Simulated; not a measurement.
Debugging a dry run that shows the plan of Cr2GeC, space group P6_3/mmc (Python API).

The script, `run_plan.py`:
```python
"""Dry run for Cr2GeC: grids, bands and k-points."""

import dft


def main() -> None:
    lattice = dft.Lattice.of(
        [2.982017, 0.0, 0.0],
        [-1.491009, 2.582503, 0.0],
        [0.0, 0.0, 12.21743],
    )
    sites = [
        ("Cr", [2 / 3, 1 / 3, 0.588775]),
        ("Cr", [1 / 3, 2 / 3, 0.411225]),
        ("Cr", [1 / 3, 2 / 3, 0.088775]),
        ("Cr", [2 / 3, 1 / 3, 0.911225]),
        ("Ge", [2 / 3, 1 / 3, 0.25]),
        ("Ge", [1 / 3, 2 / 3, 0.75]),
        ("C", [0.0, 0.0, 0.5]),
        ("C", [0.0, 0.0, 0.0]),
    ]
    xtal = dft.Crystal(lattice=lattice)
    for symbol, position in sites:
        xtal = xtal.atom(symbol, position)
    xtal = xtal.moments(Cr=3)

    base = xtal.calculation()
    base = base.kpoints(9, 9, 2)
    base = base.basis(650)
    base = base.spin("collinear")
    base = base.functional("r2scan", dispersion="D4")
    base = base.occupations("Gaussian", width=0.1)
    base = base.relax()
    base = base.elastic("clamped_ion")
    session = base.session()
    print("features:", ", ".join(session.active_features))
    print("SCF threshold (eV):", session.dr2_threshold)
    planned = session.plan(dry_run=True)
    told = planned.describe()
    for name in ("ecut_ev", "ecutrho_ev", "n_bands", "nominal_top_band", "n_pw_range", "fft_dense", "fft_smooth", "n_sym_ops", "cell_volume_ang3"):
        print(f"{name:18s} {told[name]}")
    print("irreducible k-points and weights")
    for k, weight in zip(told.kpoints_frac, told.kweights):
        print(f"  {k[0]:8.4f} {k[1]:8.4f} {k[2]:8.4f}  {weight:.5f}")


if __name__ == "__main__":
    main()
```

`python run_plan.py` gives:
```text
Traceback (most recent call last):
  File "run_plan.py", line 48, in <module>
    main()
    ~~~~^^
  File "run_plan.py", line 34, in main
    base = base.elastic("clamped_ion")
  ...
dft.errors.InputError: .elastic: this is already a relax run, and a run has one kind. Branch from the calculation before .relax(…) to get a elastic run with the same settings
```
(Library frames cut from the traceback.)

What is wrong, and how is it mended?

The fault: two kinds of run are asked of one calculation. The change:

`run_plan.py`
```python
"""Dry run for Cr2GeC: grids, bands and k-points."""

import dft


def main() -> None:
    lattice = dft.Lattice.of(
        [2.982017, 0.0, 0.0],
        [-1.491009, 2.582503, 0.0],
        [0.0, 0.0, 12.21743],
    )
    sites = [
        ("Cr", [2 / 3, 1 / 3, 0.588775]),
        ("Cr", [1 / 3, 2 / 3, 0.411225]),
        ("Cr", [1 / 3, 2 / 3, 0.088775]),
        ("Cr", [2 / 3, 1 / 3, 0.911225]),
        ("Ge", [2 / 3, 1 / 3, 0.25]),
        ("Ge", [1 / 3, 2 / 3, 0.75]),
        ("C", [0.0, 0.0, 0.5]),
        ("C", [0.0, 0.0, 0.0]),
    ]
    xtal = dft.Crystal(lattice=lattice)
    for symbol, position in sites:
        xtal = xtal.atom(symbol, position)
    xtal = xtal.moments(Cr=3)

    base = xtal.calculation()
    base = base.kpoints(9, 9, 2)
    base = base.basis(650)
    base = base.spin("collinear")
    base = base.functional("r2scan", dispersion="D4")
    base = base.occupations("Gaussian", width=0.1)
    session = base.session()
    print("features:", ", ".join(session.active_features))
    print("SCF threshold (eV):", session.dr2_threshold)
    planned = session.plan(dry_run=True)
    told = planned.describe()
    for name in ("ecut_ev", "ecutrho_ev", "n_bands", "nominal_top_band", "n_pw_range", "fft_dense", "fft_smooth", "n_sym_ops", "cell_volume_ang3"):
        print(f"{name:18s} {told[name]}")
    print("irreducible k-points and weights")
    for k, weight in zip(told.kpoints_frac, told.kweights):
        print(f"  {k[0]:8.4f} {k[1]:8.4f} {k[2]:8.4f}  {weight:.5f}")


if __name__ == "__main__":
    main()
```

The mended script runs so:

```console
$ python run_plan.py
features: FinerXcGrid, AnyPaw, Paw, Mgga, R2scan, PairwiseDispersion, FractionalOccupations, GaussianSmearing, CollinearSpin
SCF threshold (eV): 1e-07
ecut_ev            650.0
ecutrho_ev         2600.0
n_bands            63
nominal_top_band   46
n_pw_range         [3518, 3567]
fft_dense          [25, 25, 108]
fft_smooth         [25, 25, 108]
n_sym_ops          24
cell_volume_ang3   94.08725736492613
irreducible k-points and weights
    0.0000   0.0000   0.0000  0.00617
    0.0000   0.0000  -0.5000  0.00617
    0.0000   0.1111   0.0000  0.03704
    0.0000   0.1111  -0.5000  0.03704
    0.0000   0.2222   0.0000  0.03704
    0.0000   0.2222  -0.5000  0.03704
    0.0000   0.3333   0.0000  0.03704
    0.0000   0.3333  -0.5000  0.03704
    0.0000   0.4444   0.0000  0.03704
    0.0000   0.4444  -0.5000  0.03704
    0.1111   0.1111   0.0000  0.03704
    0.1111   0.1111  -0.5000  0.03704
    0.1111   0.2222   0.0000  0.07407
    0.1111   0.2222  -0.5000  0.07407
    0.1111   0.3333   0.0000  0.07407
    0.1111   0.3333  -0.5000  0.07407
    0.1111   0.4444   0.0000  0.03704
    0.1111   0.4444  -0.5000  0.03704
    0.2222   0.2222   0.0000  0.03704
    0.2222   0.2222  -0.5000  0.03704
    0.2222   0.3333   0.0000  0.07407
    0.2222   0.3333  -0.5000  0.07407
    0.3333   0.3333   0.0000  0.01235
    0.3333   0.3333  -0.5000  0.01235
```

The structure comes from a database and needn't be a stable phase.
